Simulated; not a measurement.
## Relativistic treatment of TaRu

```yaml
crystal:
  lattice:
    - [3.05300, 0.00000, 0.00000]
    - [0.00000, 3.05300, 0.00000]
    - [0.00000, 0.00000, 3.38900]
  atoms:
    - { symbol: Ta, position: [0.50000, 0.50000, 0.50000] }
    - { symbol: Ru, position: [0.00000, 0.00000, 0.00000] }
```

Atoms are numbered in the order listed.

The cell is COD entry 1523017, as deposited and not checked against the literature; nothing was relaxed.

Spin polarisation is left out, and whether a magnetic state lies lower isn't shown here.

One fixed cell is solved with PBE by all-electron LAPW under different relativistic treatments. Pressure is positive in compression.

Sampling and basis: a Γ-centred 11×11×10 k mesh, Fermi–Dirac smearing of 0.05 eV, basis error target 0.5 meV/atom, no spin polarisation.

```json
{"setting": "scalar-relativistic", "P (GPa)": "3.44"}
{"setting": "non-relativistic", "P (GPa)": "13.25"}
{"setting": "with spin–orbit coupling", "P (GPa)": "?"}
{"setting": "scalar-relativistic, inner shells corrected to Dirac", "P (GPa)": "?"}
```

(1) Fill in "P (GPa)" for the row "scalar-relativistic, inner shells corrected to Dirac".

(2) Fill in "P (GPa)" for the row "with spin–orbit coupling".

## Answers

(1) 3.49.

(2) 3.30.

Time and hardware: 4 timed runs behind this (inputs of 2 atoms) took 76 s to 15 min of wall time each, on one thread of AMD EPYC 7R43 (Zen 3) or Arm Neoverse V1. Launch command: `dft run input.yaml --threads 1 --pin off --max-ram 2048MiB --backend cpu --events-out ev --progress --plain --runs-dir out`. The hosts were shared with other jobs. The program was a development build.
